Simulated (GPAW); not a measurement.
A run of GPAW 26.7.0 is set up as follows.

The input run.py:

```python
from ase import Atoms
from ase.filters import FrechetCellFilter
from ase.io import write
from ase.optimize import BFGS
from gpaw import GPAW, PW, setup_paths

setup_paths.insert(0, '.')

atoms = Atoms(['Si', 'Si', 'Si', 'Si', 'C', 'C', 'C', 'C'],
              cell=[[3.0756941497, 0.0, 0.0],
                    [-1.5378470748, 2.6636292679, 0.0],
                    [0.0, 0.0, 10.07064648]],
              scaled_positions=[[0.0, 0.0, 0.18789438],
                                [0.0, 0.0, 0.68789438],
                                [0.3333333333, 0.6666666667, 0.43784198],
                                [0.6666666667, 0.3333333333, 0.93784198],
                                [0.0, 0.0, 0.00046005],
                                [0.0, 0.0, 0.50046005],
                                [0.3333333333, 0.6666666667, 0.24980259],
                                [0.6666666667, 0.3333333333, 0.74980259]],
              pbc=True)

calc = GPAW(mode=PW(800),
            xc='PBEsol',
            kpts={'size': (6, 6, 2), 'gamma': True},
            occupations={'name': 'fermi-dirac', 'width': 0.05},
            nbands=32,
            convergence={'density': 1e-06, 'energy': 1e-06, 'eigenstates': 1e-10},
            maxiter=150,
            txt='gpaw.txt')
atoms.calc = calc
opt = BFGS(FrechetCellFilter(atoms), trajectory='relax.traj', logfile='-')
done = opt.run(fmax=0.02, steps=40)
calc.write('gs.gpw')
write('result.traj', atoms)
print('Converged:', done)
print('Cell:', atoms.cell.cellpar().round(4))
print('Volume:', round(atoms.get_volume(), 4))
print(atoms.get_scaled_positions().round(5))
```

Potentials or basis: PAW data sets generated in the run's folder for this functional, pw.

Launch:

```bash
$ gpaw-setup -f PBEsol C Si
$ OMP_NUM_THREADS=1 python run.py
```

Task: What does it give for the relaxed cell?

Result: a = 3.084 Å, b = 3.084 Å, c = 10.093 Å, α = 90.00°, β = 90.00°, γ = 120.00°.

Task: What does it give for the space group after relaxing (to 0.05 Å)?

Result: P6_3mc (No. 186).

Task: What does it give for the band gap on the k mesh?

Result: 2.11 eV, indirect (least direct gap 3.24 eV).

Task: Estimate the relaxed volume.

Result: 10.39 Å³/atom.

Forces in eV/Å, atoms in the order of the input:
```
Si   0.000  0.000 -0.008
Si   0.000  0.000 -0.008
Si   0.000  0.000  0.000
Si   0.000  0.000  0.000
C    0.000  0.000  0.006
C    0.000  0.000  0.006
C    0.000  0.000  0.003
C    0.000  0.000  0.003
```

Caveat: the k mesh is coarse; the real-space grid changes only in steps as the cell moves. A k mesh can miss the band edges.

Cost: the PBEsol cell relaxation behind this (8 atoms in its input) took 3.5 min on one thread of Arm Neoverse N1. The host was shared with other jobs, which can slow a run.
